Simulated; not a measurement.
NaIn, single run

Launch command:

```bash
dft run input.yaml --threads 1 --pin off --max-ram 2560MiB --backend cpu --events-out ev --progress --plain --runs-dir out
```

The input file (plane waves):

```yaml
crystal:
  lattice:
    - [0.0, 3.707755, 3.707755]
    - [3.707755, 0.0, 3.707755]
    - [3.707755, 3.707755, 0.0]
  atoms:
    - { symbol: In, position: [0.5, 0.5, 0.5] }
    - { symbol: In, position: [0.75, 0.75, 0.75] }
    - { symbol: Na, position: [0.0, 0.0, 0.0] }
    - { symbol: Na, position: [0.25, 0.25, 0.25] }
  symmetry: { tolerance: 0.0003 }
kpoints:
  mp_grid: { grid: [4, 4, 4], shift: [0, 0, 0] }
magnetization:
  spin_polarized: false
scf:
  occupations: { method: cold, width: 0.0192 }
  max_iter: 2
hamiltonian:
  pseudopotentials: { kind: paw }
  xc: r2scan
basis:
  ecutwfc: 500
output:
  forces: true
  stress: true
  eigenvalues: true
```

Origin of the cell: a database entry, scaled a little.

Output (shortened):

```
SCF iter   1: F=—  HF=-14201.603098 eV  Δρ=8.14e-3  dr2=5.65e-2  dr2_τ=7.72e-3
SCF iter   2: F=—  HF=-14201.616977 eV  S|Δr|=    0.00e0  Δρ=2.09e-3  dr2=4.74e-3  dr2_τ=5.15e-4
Error: did not converge after 2 iterations: dr2 = 4.74e-3 (threshold 1.00e-7), under the density mixer `msr1`, which `scf.mixing.algorithm: auto` chose by the deck's other keys (type `scf.mixing.algorithm: msr1` to keep it); […]
```

Problem. Why did it fail?

Solution. It holds too few SCF iterations: `scf.max_iter` typed as 2. The calculation stopped without meeting its thresholds.

The run took 1.4 s on 1 thread of Intel(R) Xeon(R) 6975P-C (Granite Rapids), on a shared host, peak memory 0.51 GiB, from the program's own first density.
